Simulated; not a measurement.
AgI: levels with and without spin–orbit coupling

```
CELL_PARAMETERS angstrom
0.00000 3.03350 3.03350
3.03350 0.00000 3.03350
3.03350 3.03350 0.00000
ATOMIC_POSITIONS crystal
Ag 0.00000 0.00000 0.00000
I 0.50000 0.50000 0.50000
```

Atoms are numbered in the order listed.

The cell is COD entry 1509386, as deposited and not checked against the literature; nothing was relaxed.

Methods: DFT, PBE, all-electron LAPW, scalar-relativistic; DFT, PBE, all-electron LAPW, Dirac equation with spin-orbit coupling.

Settings: a Γ-centred 8×8×8 k mesh, Fermi–Dirac smearing of 0.02 eV, basis error target 0.25 meV/atom, no spin polarisation.

Levels between -6 and 4 eV, each run counted from its own valence-band top. Scalar levels are listed once for both spins; with the coupling every spinor state is counted. Levels near the edges of the range can cross them.

Problem. At Γ (0.000, 0.000, 0.000) the scalar-relativistic levels are -3.32 (×2), -3.28 (×3), -1.41 (×3), 1.04. What are they with spin–orbit coupling?

Solution. -3.86 (×4), -3.34 (×4), -3.31 (×2), -2.44 (×2), -1.29 (×4), 0.80 (×2).

Problem. At X (0.500, 0.000, 0.500) the scalar-relativistic levels are -4.17, -3.48, -3.20, -2.97 (×2), -2.77, -2.55 (×2), 0.60. What are they with spin–orbit coupling?

Solution. -4.52 (×2), -3.89 (×2), -3.49 (×2), -3.35 (×2), -3.06 (×2), -3.03 (×2), -2.85 (×2), -2.49 (×2), 0.36 (×2).

Problem. At K (0.375, 0.375, 0.750) the scalar-relativistic levels are -4.20, -4.07, -3.90, -3.10, -3.01, -2.71, -2.48, -1.36, 2.06. What are they with spin–orbit coupling?

Solution. -4.62 (×2), -4.30 (×2), -4.18 (×2), -3.42 (×2), -3.25 (×2), -2.85 (×2), -2.66 (×2), -1.58 (×2), 1.82 (×2).

Problem. Without the coupling the gap is 0.60 eV, indirect from L (0.5, 0.5, 0.5) to X (0.5, 0, 0.5). And with it?

Solution. 0.36 eV, indirect from L (0.5, 0.5, 0.5) to X (0.5, 0, 0.5) (so small a gap may close at points that the mesh and path miss).

Time and hardware: of two timed runs behind this (inputs of 2 atoms), the shorter took 18 s of wall time and the longer 85 s, on one thread of Intel Xeon Platinum 8488C (Sapphire Rapids), where recorded. Launch command of the longer: `dft run input.yaml --threads 1 --pin off --max-ram 2048MiB --backend cpu --events-out ev --progress --plain --runs-dir out`. Some hosts were shared, so the times are rough. The program was a development build.
